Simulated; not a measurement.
# In2Se3: iterations to self-consistency

Theory: DFT r2SCAN, scalar-relativistic, plane waves, PAW.

```
In Se
1.0
     3.97541    0.00000    0.00000
     1.98610    3.44403    0.00000
     0.01644    0.02833    9.86408
In Se
2 3
Direct
  0.33315 0.33417 0.81037
  0.66685 0.66583 0.18963
  0.00000 0.00000 0.00000
  0.33344 0.33118 0.32365
  0.66656 0.66882 0.67635
```

The plane-wave cutoff is 500 eV, the Γ-centred k-mesh is 10×10×4 and the occupation rule is Gaussian smearing, 0.02 eV. The spin treatment is unpolarised.

Each run starts from superposed atomic densities and uses the program's default quasi-Newton mixer with a history of 8 with its automatic preconditioner, at most 120 iterations and the default threshold on the density residual; only the mixing step differs.

```csv
mixing step,iterations,converged,"density residual (eV) at iterations 1, 3, 5"
0.02,10,yes,2.9 0.3 0.0052
0.05,9,yes,2.9 0.11 0.002
0.2,9,yes,2.9 0.071 0.00053
0.6,9,yes,2.9 0.077 0.00047
0.8,9,yes,2.9 0.12 0.0014
```

Cost: 5 runs of about 11 core-minutes in all, on Oxide Virtual Turin-like Processor (Zen 5) (shared hosts).